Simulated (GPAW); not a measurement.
# ZrPRu (P-62m) in GPAW: reference runs

How does ZrPRu come out in PBEsol? The cell is run as given.

All numbers are computed with GPAW 26.7.0; they aren't measurements. Logs are shortened: lines on timing, memory, paths and dates and some standing lists are left out, and cuts for length are marked. The log counts tension as positive stress, the text compression.

## (1) The structure

It takes space group P-62m (No. 189, hexagonal). The conventional cell has a = 6.454 Å, b = 6.454 Å, c = 3.801 Å, α = 90.00°, β = 90.00°, γ = 120.00°. Ru (site symmetry m2m) has 4 P at 2.47 to 2.49 Å and 2 Ru at 2.73 Å as nearest neighbours. Around Zr (site symmetry m2m) lie 5 P at 2.68 to 2.72 Å and 6 Ru at 2.90 to 3.01 Å. Around P (site symmetry -62m) lie 6 Ru at 2.47 Å and 3 Zr at 2.68 Å. P (site symmetry -6) is surrounded by 3 Ru at 2.49 Å and 6 Zr at 2.72 Å.

The cell is a database's computed one.

## (2) Single point, PBEsol

Input file run.py:

```python
from ase import Atoms
from ase.dft.bandgap import bandgap
from ase.io import write
from ase.units import Bohr, GPa
from gpaw import GPAW, PW, setup_paths
from gpaw.elf import elf_from_dft_calculation

setup_paths.insert(0, '.')

atoms = Atoms(['Ru', 'Ru', 'Ru', 'Zr', 'Zr', 'Zr', 'P', 'P', 'P'],
              cell=[[6.4543810399, 0.0, 0.0],
                    [-3.22719052, 5.5896579463, 0.0],
                    [0.0, 0.0, 3.80104855]],
              scaled_positions=[[0.0, 0.24439269, 0.5],
                                [0.24439269, 0.0, 0.5],
                                [0.75560731, 0.75560731, 0.5],
                                [0.0, 0.58407478, 0.0],
                                [0.58407478, 0.0, 0.0],
                                [0.41592522, 0.41592522, 0.0],
                                [0.0, 0.0, 0.0],
                                [0.3333333333, 0.6666666667, 0.5],
                                [0.6666666667, 0.3333333333, 0.5]],
              pbc=True)

calc = GPAW(mode=PW(600),
            xc='PBEsol',
            kpts={'size': (5, 5, 7), 'gamma': True},
            occupations={'name': 'fermi-dirac', 'width': 0.05},
            nbands=84,
            convergence={'density': 1e-05, 'energy': 1e-05},
            maxiter=150,
            txt='gpaw.txt')
atoms.calc = calc
energy = atoms.get_potential_energy()
forces = atoms.get_forces()
stress = atoms.get_stress()
calc.write('gs.gpw')
write('result.traj', atoms)
print(f'Energy: {energy:.6f} eV')
print('Forces (eV/A):')
print(forces.round(4))
print('Stress (GPa):', (stress / GPa).round(3))
print('Fermi level:', round(calc.get_fermi_level(), 4), 'eV')
print(f'Gap: {bandgap(calc)[0]:.4f} eV, direct: {bandgap(calc, direct=True)[0]:.4f} eV')

# fields on the real-space grid
write('density.cube', atoms, data=calc.get_pseudo_density() * Bohr**3)
write('potential.cube', atoms, data=calc.get_electrostatic_potential())
write('elf.cube', atoms, data=elf_from_dft_calculation(calc).data)
```

Potentials or basis: PAW data sets generated in the run's folder for this functional, pw.

Run with:

```console
gpaw-setup -f PBEsol P Ru Zr
OMP_NUM_THREADS=1 python run.py
```

gpaw.txt:

```text
__  _  _
 | _ |_)|_||  |
 |__||  | ||/\| - 26.7.0

Input parameters:
  mode=PW(ecut=600.0),
  convergence={'density': 1e-05, 'energy': 1e-05},
  kpts=MonkhorstPack(size=(5, 5, 7), gamma=True),
  maxiter=150,
  nbands=84,
  occupations=Occupations(name='fermi-dirac', width=0.05),
  xc=XC(name='PBEsol')

Diagonalizing LCAO Hamiltonian
Converting LCAO to pw mode

              P      Ru
           Ru        P
         Zr     Ru
                 Zr
            P        Zr

Atoms  # Å, Bohr magnetons
|   | symbol |         x |        y |        z |    initial magnetic moments |
|---|--------|-----------|----------|----------|-----------------------------|
| 0 |     Ru | -0.788702 | 1.366072 | 1.900524 | ( 0.0000,  0.0000,  0.0000) |
| 1 |     Ru |  1.577404 | 0.000000 | 1.900524 | ( 0.0000,  0.0000,  0.0000) |
| 2 |     Ru |  2.438489 | 4.223586 | 1.900524 | ( 0.0000,  0.0000,  0.0000) |
| 3 |     Zr | -1.884921 | 3.264778 | 0.000000 | ( 0.0000,  0.0000,  0.0000) |
| 4 |     Zr |  3.769841 | 0.000000 | 0.000000 | ( 0.0000,  0.0000,  0.0000) |
| 5 |     Zr |  1.342270 | 2.324880 | 0.000000 | ( 0.0000,  0.0000,  0.0000) |
| 6 |      P |  0.000000 | 0.000000 | 0.000000 | ( 0.0000,  0.0000,  0.0000) |
| 7 |      P | -0.000000 | 3.726439 | 1.900524 | ( 0.0000,  0.0000,  0.0000) |
| 8 |      P |  3.227191 | 1.863219 | 1.900524 | ( 0.0000,  0.0000,  0.0000) |

Unit cell  # Å
| periodic |         x |        y |        z |  lengths |     angles |
|----------|-----------|----------|----------|----------|------------|
|      yes |  6.454381 | 0.000000 | 0.000000 | 6.454381 |  90.000000 |
|      yes | -3.227191 | 5.589658 | 0.000000 | 6.454381 |  90.000000 |
|      yes |  0.000000 | 0.000000 | 3.801049 | 3.801049 | 120.000000 |

Number of symmetries: 12
Symmetry operations  # r_c * U_cc + t_c -> r_c
|    | kind |            matrix            |
|----|------|------------------------------|
|  0 |  E   |  1, 0, 0,  0, 1, 0,  0, 0, 1 |
|  1 |  σ   |  1, 0, 0,  0, 1, 0,  0, 0,-1 |
|  2 |  σ   |  1, 0, 0, -1,-1, 0,  0, 0, 1 |
|  3 |  C2  |  1, 0, 0, -1,-1, 0,  0, 0,-1 |
|  4 |  σ   |  0, 1, 0,  1, 0, 0,  0, 0, 1 |
|  5 |  C2  |  0, 1, 0,  1, 0, 0,  0, 0,-1 |
|  6 |  C3  |  0, 1, 0, -1,-1, 0,  0, 0, 1 |
|  7 |  S3  |  0, 1, 0, -1,-1, 0,  0, 0,-1 |
|  8 |  C3  | -1,-1, 0,  1, 0, 0,  0, 0, 1 |
|  9 |  S3  | -1,-1, 0,  1, 0, 0,  0, 0,-1 |
| 10 |  σ   | -1,-1, 0,  0, 1, 0,  0, 0, 1 |
| 11 |  C2  | -1,-1, 0,  0, 1, 0,  0, 0,-1 |

BZ-sampling:
  Number of BZ points: 175
  Number of IBZ points: 20

  Monkhorst-Pack size: [5, 5, 7]
  Monkhorst-Pack shift: [0, 0, 0]

K-points  # in reciprocal-cell coordinates
|     |                                coordinates |     weight |
|-----|--------------------------------------------|------------|
|   0 | (  0.00000000,   0.00000000,   0.00000000) | 0.00571429 |
|   1 | (  0.00000000,   0.00000000,   0.14285714) | 0.01142857 |
|   2 | (  0.00000000,   0.00000000,   0.28571429) | 0.01142857 |
|   3 | (  0.00000000,   0.00000000,   0.42857143) | 0.01142857 |
|   4 | (  0.20000000,   0.00000000,   0.00000000) | 0.03428571 |
|   5 | (  0.20000000,   0.00000000,   0.14285714) | 0.06857143 |
|   6 | (  0.20000000,   0.00000000,   0.28571429) | 0.06857143 |
|   7 | (  0.20000000,   0.00000000,   0.42857143) | 0.06857143 |
|   8 | (  0.40000000,  -0.20000000,   0.00000000) | 0.03428571 |
|   9 | (  0.40000000,  -0.20000000,   0.14285714) | 0.06857143 |
| ... |                                            |            |
|  19 | (  0.40000000,   0.40000000,   0.42857143) | 0.06857143 |

Plane wave coefficients: 4605
Cutoff: 600.0 eV

Spin-components: 1 (collinear spins)
Bands:           84
Projectors:      51
Spin-degeneracy: 2
[... 64 lines left out ...]

    Using partial waves for Zr as LCAO basis

  P:
    name:    Phosphorus
    Z:       15.0
    valence: 5
    core:    10
    charge:  0.0  # [|e|]
    compensation charges:
      type: gauss
      rc: 0.30  # [Å]
      lmax: 2
    cutoffs:
      filter: 1.69  # [Å]
      core: 1.81  # [Å]
    projectors
    | kind |    occ | energy [eV] | rcut [Å] |
    |------|--------|-------------|----------|
    |   3s |  2.000 |     -13.916 |    0.953 |
    |   3p |  3.000 |      -5.479 |    0.953 |
    |    s |        |      13.296 |    0.953 |
    |    p |        |      21.732 |    0.953 |
    |    d |        |       0.000 |    0.953 |

    Using partial waves for P as LCAO basis

Reference energy: -690920.344108  # eV

eigensolver:
  PPCG
  Converge bands: occupied
  niter=2

density mixing:
  MSR1-Mixer
  Pratt-step length: 0.05
  Maximum mixing coefficient: 0.75
  Old densities: 10
  SVD Regularization: 0.005
  Good broyden scale: 1.0
  Trust region scale: 1.0
  Backstep threshold: 4.0
  History deletion threshold: 6.0
  Fourier metric: weight=20.0, sigma=0.015

occupation numbers:
  Fermi-Dirac:
    width: 0.0500  # eV

poisson solver:
  ecut: 4800.0  # eV

xc functional:
  name: PBEsol with 2 nearest neighbor stencil

convergence criteria:
- Maximum integral of absolute [dens]ity change: 1e-05 electrons / valence electron
- Maximum [total energy] change in last 3 cyles: 1e-05 eV / valence electron
- Maximum integral of absolute [eigenst]ate change: 4e-08 eV^2 / valence electron
maximum number of iterations: 150

SCF iterations
|iter     | |      energy | eigst |  dens |
|---------|-|-------------|-------|-------|
|iter:   1| |  -85.839820 | +0.77 |       |
|iter:   2| |  -85.322869 | -0.67 | -1.16 |
|iter:   3| |  -83.180389 | -1.02 | -1.20 |
|iter:   4| |  -83.049073 | -2.24 | -1.67 |
|iter:   5| |  -83.034742 | -2.48 | -1.89 |
|iter:   6| |  -83.032774 | -3.28 | -2.32 |
|iter:   7| |  -83.032820 | -4.01 | -2.66 |
|iter:   8| |  -83.032808c| -5.15 | -3.53 |
|iter:   9| |  -83.032803c| -6.30 | -4.03 |
|iter:  10| |  -83.032804c| -7.28 | -4.44 |
|iter:  11| |  -83.032804c| -7.95c| -5.34c|

Converged in 11 steps
Energy contributions relative to reference atoms: (reference = -690920.344108)

Energy contributions:
  Kinetic:          18.070399
  Coulomb:         -26.593267
  Zero:              0.222194
  External:          0.000000
  Xc:              -74.703652
  Entropy:          -0.056954
  Spinorbit:         0.000000
  ----------------------------
  Free energy:     -83.061281
  Extrapolated:    -83.032804

dipole moment: (15.411122, -54.949851, -51.874548)  # |e|*Ang

Fermi level: 12.135
Eigenvalues  # (at kpt = [0.000, 0.000, 0.000])
| band index |      eig [eV] | occ [0-2] |
|------------|---------------|-----------|
|          0 |       -60.383 |     2.000 |
|        ... |               |           |
|         41 |         9.881 |     2.000 |
|         42 |         9.956 |     2.000 |
|         43 |         9.956 |     2.000 |
|         44 |        10.142 |     2.000 |
|         45 |        10.142 |     2.000 |
|         46 |        11.638 |     2.000 |
[... 8 lines left out ...]
|         55 |        13.578 |     0.000 |
|         56 |        14.344 |     0.000 |
|        ... |               |           |
|         83 |        24.672 |     0.000 |

No gap
No difference between direct/indirect transitions

Forces  # eV/Ang
|        x |        y |       z |
|----------|----------|---------|
|  0.02957 | -0.05122 | 0.00000 |  # Ru   0
| -0.05915 | -0.00000 | 0.00000 |  # Ru   1
|  0.02957 |  0.05122 | 0.00000 |  # Ru   2
| -0.00912 |  0.01579 | 0.00000 |  # Zr   3
|  0.01824 |  0.00000 | 0.00000 |  # Zr   4
| -0.00912 | -0.01579 | 0.00000 |  # Zr   5
| -0.00000 |  0.00000 | 0.00000 |  # P    6
|  0.00000 | -0.00000 | 0.00000 |  # P    7
|  0.00000 |  0.00000 | 0.00000 |  # P    8

Stress tensor  # eV/Ang^3
|        x |        y |        z |
|----------|----------|----------|
| 0.030134 | 0.000000 | 0.000000 |
| 0.000000 | 0.030134 | 0.000000 |
| 0.000000 | 0.000000 | 0.030483 |

# Writing to gs.gpw (mode='')
```

stdout:

```text
Energy: -83.032804 eV
Forces (eV/A):
[[ 0.0296 -0.0512  0.    ]
 [-0.0591 -0.      0.    ]
 [ 0.0296  0.0512  0.    ]
 [-0.0091  0.0158  0.    ]
 [ 0.0182  0.      0.    ]
 [-0.0091 -0.0158  0.    ]
 [-0.      0.      0.    ]
 [ 0.     -0.      0.    ]
 [ 0.      0.      0.    ]]
Stress (GPa): [4.828 4.828 4.884 0.    0.    0.   ]
Fermi level: 12.1352 eV
Gap: 0.0000 eV, direct: 0.0000 eV
```

Run time: 3.9 min. Hardware: 1 thread of Arm Neoverse V1, shared host; peak memory 0.38 GiB.

What came out:

```yaml
Free_energy: -83.0613 eV
Pressure: -4.8 GPa
Largest_force: 0.059 eV/Å
Band_gap_on_the_k_mesh: none (metal or under the smearing width)
```

Forces in eV/Å, atoms in the order of the input:
```
Ru   0.030 -0.051  0.000
Ru  -0.059  0.000  0.000
Ru   0.030  0.051  0.000
Zr  -0.009  0.016  0.000
Zr   0.018  0.000  0.000
Zr  -0.009 -0.016  0.000
P    0.000  0.000  0.000
P    0.000  0.000  0.000
P    0.000  0.000  0.000
```
